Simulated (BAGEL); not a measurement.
# C3H6O (acetone): a chain of runs

Wanted: the energy (HF/6-31G), then the energy (NEVPT2(2,2)/6-31G) of C3H6O (acetone). 

The results are computed with BAGEL 1.2.2.

1 further run of the same task is left out (set aside as unsound or not needed).

**Measured values to compare with.**

From NIST CCCBDB, for the gas: dipole moment 2.88 D.

How close the calculation comes is told below.

**1. The system as given**

The species is C3H6O (10 atoms), meant as a singlet with charge 0. As SMILES, `CC(C)=O`. Geometry: relaxed at PBE0-D4/def2-TZVP.

Bond lengths: C1–C2 1.506 Å, C2–C3 1.506 Å, C2–O4 1.206 Å, C1–H5 1.093 Å, C1–H6 1.094 Å, C1–H7 1.088 Å, C3–H8 1.094 Å, C3–H9 1.088 Å, C3–H10 1.093 Å. Some angles: C1–C2–C3 116.4°, C1–C2–O4 121.8°, C3–C2–O4 121.8°, C2–C1–H5 110.6°, C2–C1–H6 109.7°, C2–C1–H7 110.1°, C2–C3–H8 109.7°, C2–C3–H9 110.1°, C2–C3–H10 110.6°, H5–C1–H6 106.8°.

**2. A single-point energy at HF/6-31G (density fitting with svp-jkfit) (run 1)**

calc.json

```json
{ "bagel": [

{
  "title": "molecule",
  "basis": "6-31g",
  "df_basis": "svp-jkfit",
  "geometry": [
    { "atom": "C", "xyz": [    -1.44280590,     1.59436193,    -1.14422917 ] },
    { "atom": "C", "xyz": [     0.94108361,     0.08825021,    -0.75702429 ] },
    { "atom": "C", "xyz": [     0.99229519,    -1.63688077,     1.50630069 ] },
    { "atom": "O", "xyz": [     2.71175699,     0.25473508,    -2.18093292 ] },
    { "atom": "H", "xyz": [    -3.09404858,     0.35243392,    -1.15518958 ] },
    { "atom": "H", "xyz": [    -1.69791892,     2.91169001,     0.42896783 ] },
    { "atom": "H", "xyz": [    -1.33754815,     2.64448274,    -2.90942234 ] },
    { "atom": "H", "xyz": [    -0.44200694,    -3.11067817,     1.29181678 ] },
    { "atom": "H", "xyz": [     2.84725035,    -2.50502095,     1.69281666 ] },
    { "atom": "H", "xyz": [     0.52175338,    -0.59337400,     3.22651839 ] }
  ]
},

{
  "title": "hf"
},

{
  "title": "print",
  "file": "orbitals.molden",
  "orbitals": "true"
}

]}
```

The run is started by

```bash
BAGEL_NUM_THREADS=1 BAGEL calc.json > calc.out
```

Output:

```text
* using 1 threads per process

  ===============================================================
  ===============================================================

  *** Geometry ***

  { "atom" : "C", "xyz" : [     -1.442806,      1.594362,     -1.144229 ] },
  { "atom" : "C", "xyz" : [      0.941084,      0.088250,     -0.757024 ] },
  { "atom" : "C", "xyz" : [      0.992295,     -1.636881,      1.506301 ] },
  { "atom" : "O", "xyz" : [      2.711757,      0.254735,     -2.180933 ] },
  { "atom" : "H", "xyz" : [     -3.094049,      0.352434,     -1.155190 ] },
  { "atom" : "H", "xyz" : [     -1.697919,      2.911690,      0.428968 ] },
  { "atom" : "H", "xyz" : [     -1.337548,      2.644483,     -2.909422 ] },
  { "atom" : "H", "xyz" : [     -0.442007,     -3.110678,      1.291817 ] },
  { "atom" : "H", "xyz" : [      2.847250,     -2.505021,      1.692817 ] },
  { "atom" : "H", "xyz" : [      0.521753,     -0.593374,      3.226518 ] },

  Number of auxiliary basis functions:      410

  Since a DF basis is specified, we compute 2- and 3-index integrals:
    o Being stored without compression. Storage requirement is 0.008 GB

  Number of basis functions:       48
  Number of electrons      :       32

    * METHOD: MOLECULE                             0.14

  *** RHF ***

  === Nuclear Repulsion ===
   119.9187136715

      * DIIS with orbital gradients will be used.

  === RHF iteration (6-31g) ===
      0       -191.65779442          0.02961768           0.02
      1       -191.77405337          0.02294911           0.02
      2       -191.87091296          0.00290483           0.02
      3       -191.87383625          0.00102805           0.02
      4       -191.87428445          0.00031927           0.02
      5       -191.87437058          0.00008693           0.02
      6       -191.87437503          0.00002225           0.02
      7       -191.87437529          0.00000750           0.02
      8       -191.87437531          0.00000211           0.02
      9       -191.87437531          0.00000055           0.02
     10       -191.87437531          0.00000017           0.02
     11       -191.87437531          0.00000005           0.02
     12       -191.87437531          0.00000002           0.02
     13       -191.87437531          0.00000001           0.02
    * SCF iteration converged.

    * Permanent dipole moment:
           (    1.082375,     0.101591,    -0.870570) a.u.

    * METHOD: HF                                   0.41

    * METHOD: PRINT                                0.00

  ===============================================================
```

It took 0.72 s on 1 thread of Arm Neoverse V2, shared host; peak memory 0.14 GiB.

**3. The energy at NEVPT2(2,2)/6-31G (density fitting with svp-jkfit) (run 2)**

input.json

```json
{ "bagel" : [

{
  "title" : "molecule",
  "basis" : "6-31g",
  "df_basis" : "svp-jkfit",
  "geometry" : [
    { "atom" : "C", "xyz" : [    -1.44280590,     1.59436193,    -1.14422917 ] },
    { "atom" : "C", "xyz" : [     0.94108361,     0.08825021,    -0.75702429 ] },
    { "atom" : "C", "xyz" : [     0.99229519,    -1.63688077,     1.50630069 ] },
    { "atom" : "O", "xyz" : [     2.71175699,     0.25473508,    -2.18093292 ] },
    { "atom" : "H", "xyz" : [    -3.09404858,     0.35243392,    -1.15518958 ] },
    { "atom" : "H", "xyz" : [    -1.69791892,     2.91169001,     0.42896783 ] },
    { "atom" : "H", "xyz" : [    -1.33754815,     2.64448274,    -2.90942234 ] },
    { "atom" : "H", "xyz" : [    -0.44200694,    -3.11067817,     1.29181678 ] },
    { "atom" : "H", "xyz" : [     2.84725035,    -2.50502095,     1.69281666 ] },
    { "atom" : "H", "xyz" : [     0.52175338,    -0.59337400,     3.22651839 ] }
  ]
},

{
  "title" : "hf"
},

{
  "title" : "nevpt2",
  "nstate" : 1,
  "nact" : 2,
  "nclosed" : 15,
  "active" : [15, 17],
  "maxiter" : 200,
  "natocc" : "true",
  "maxiter_micro" : 20,
  "ncore" : 4
}

]}
```

The run is started by

```bash
BAGEL_NUM_THREADS=1 BAGEL input.json > input.out
```

Output:

```text
* using 1 threads per process

  ===============================================================
  ===============================================================

  *** Geometry ***

  { "atom" : "C", "xyz" : [     -1.442806,      1.594362,     -1.144229 ] },
  { "atom" : "C", "xyz" : [      0.941084,      0.088250,     -0.757024 ] },
  { "atom" : "C", "xyz" : [      0.992295,     -1.636881,      1.506301 ] },
[... 6 lines of this table left out ...]
  { "atom" : "H", "xyz" : [      0.521753,     -0.593374,      3.226518 ] },

  Number of auxiliary basis functions:      410

  Since a DF basis is specified, we compute 2- and 3-index integrals:
    o Being stored without compression. Storage requirement is 0.008 GB

  Number of basis functions:       48
  Number of electrons      :       32

    * METHOD: MOLECULE                             0.13

  *** RHF ***

[... 11 lines left out ...]
    * SCF iteration converged.
[... 1 line left out ...]
    * Permanent dipole moment:
[... 20 lines left out ...]
    * Using the second-order algorithm

      0  0      -191.88694099     3.18e-03      0.01

      1  0      -191.90220544     3.09e-03      0.10
[... 29 lines of this table left out ...]
     16  0      -191.91003526     8.79e-09      0.10

    * Second-order optimization converged. *

     guess   0:   closed 1.                   open ..

  === FCI iteration ===

      0  0      -191.87218823     9.15e-02      0.00
      1  0      -191.90911892     1.17e-02      0.00
      2  0 *    -191.91003526     6.67e-16      0.00

     * ci vector, state   0, <S^2> = 0.0000
       2.     0.9791070501
       .2    -0.2033454807

  === DF-NEVPT2 calculation ===

    * 3-index integral transformation done
    * assembly done

      NEVPT2 correlation energy:   -0.3568946749      0.04

          (+0)     -0.2763049514
          (+0)'    -0.0471274251
          (+1)     -0.0065575498
          (+1)'    -0.0000000000
          (+2)     -0.0015271333
          (-1)     -0.0238512104
          (-1)'     0.0000000000
          (-2)     -0.0015264049

      NEVPT2 total energy:       -192.2669299337

    * METHOD: NEVPT2                               1.90

  ===============================================================
```

Run time: 2.6 s. Hardware: 1 thread of Arm Neoverse V2, shared host; peak memory 0.14 GiB.

**4. Results**

| quantity | value |
| --- | --- |
| run 1, HF/6-31G: total energy | -191.87438 Eh |
| run 1, HF/6-31G: dipole moment | 3.54 D |
| run 1, HF/6-31G: HOMO energy | -11.18 eV |
| run 1, HF/6-31G: LUMO energy | 4.19 eV |
| run 1, HF/6-31G: HOMO–LUMO gap | 15.38 eV |
| run 2, NEVPT2(2,2)/6-31G: total energy | -192.26693 Eh |

At HF/6-31G: Experiment gives 2.88 D for the dipole moment (NIST CCCBDB), so the computed value is 0.66 D (23 %) too high.
